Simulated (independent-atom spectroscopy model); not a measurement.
Electron backscattering and penetration of Al₅C₃N

Material: Al₅C₃N, density 2.967 g/cm³ (from a DFT-relaxed cell). Simulated by single-scattering Monte Carlo in a thick homogeneous target (6000 tracks per energy, so values carry statistical noise): Dirac partial-wave elastic cross sections of free atoms and continuous slowing down by the Joy-Luo formula, without straggling or secondary electrons. Tracks are followed down to 3 % of the beam energy or 100 eV, whichever is larger.

Input settings:

```yaml
task: "sem"
elements: ["Al", "C", "N"]
counts: [5, 3, 1]
density: 2.967   # g/cm^3
beam_energy: [7, 15, 30]   # keV
tilt: 45   # deg
```

Beam tilt 45° from the normal.

```
beam (keV)  backscatter coefficient  mean exit energy / beam energy  depth holding 99 % of tracks (nm)  median deposition depth (nm)  radius holding 90 % of exits (nm)
         7                     0.24                            0.64                                450                           150                                320
        15                     0.24                            0.63                               1700                           540                               1200
        30                     0.23                            0.63                               5600                          1800                               4200
```

Run: 1.3 s of CPU time on 1 thread of Intel(R) Xeon(R) Processor @ 2.60GHz (shared host), peak memory 0.87 GiB.
